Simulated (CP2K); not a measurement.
Runs of CP2K 2026.2 on ZrO2. The typed cell holds 6 atoms: a = 3.752 Å, b = 3.493 Å, c = 6.094 Å, α = 74.52°, β = 71.12°, γ = 60.13°. 

```csv
level,potentials or basis,spin,soc after scf,k points reduced by the point group,gap on the mesh (eV),pressure (GPa),largest force (eV/Å)
PBE,"GTH_SOC_POTENTIALS Zr GTH-PBE-q12, O GTH-PBE-q6; DZVP-MOLOPT-SR-GTH basis","SOC, no magnetisation",yes,-,-,9.8,0.77
PBE,"GTH_POTENTIALS Zr GTH-PBE-q12, O GTH-PBE-q6; DZVP-MOLOPT-SR-GTH basis",off,-,yes,3.43,9.8,0.77
HLE16,"GTH_POTENTIALS Zr GTH-PBE-q12, O GTH-PBE-q6; DZVP-MOLOPT-SR-GTH basis",off,-,yes,(a),-30.4,-
HLE16,"GTH_SOC_POTENTIALS Zr GTH-PBE-q12, O GTH-PBE-q6; DZVP-MOLOPT-SR-GTH basis","SOC, no magnetisation",yes,-,-,-30.4,-
```

Alike in all rows: task band structure; cell as given; k mesh 8 × 9 × 5; smearing fermi-dirac 0.05 eV.

Q: Estimate the missing entries.

A: (a) 3.76.

Caveats: the basis of atomic orbitals isn't converged, which shifts pressures, moduli and gaps; the forces don't sum to zero, a sign of grid noise (some runs); the potentials were made for a functional far from this one (some runs); the cell as given lies far from equilibrium (some runs); the potentials were made for another functional, which shifts forces and pressure (some runs).

A k mesh can miss the band edges, and rows without SOC leave out spin-orbit coupling on Zr.

Wall times with 6 atoms in the input: PBE band structure, 2.6 min; PBE band structure with spin-orbit coupling, 2.7 min; HLE16 band structure, 2.8 min; HLE16 band structure with spin-orbit coupling, 3 min. They ran on one thread of Arm Neoverse V1. Launch command: `OMP_NUM_THREADS=1 cp2k.psmp -i zro2_bands.inp -o zro2_bands.out`. Each time covers all that its run computed. The hosts were shared, so the times are rough.
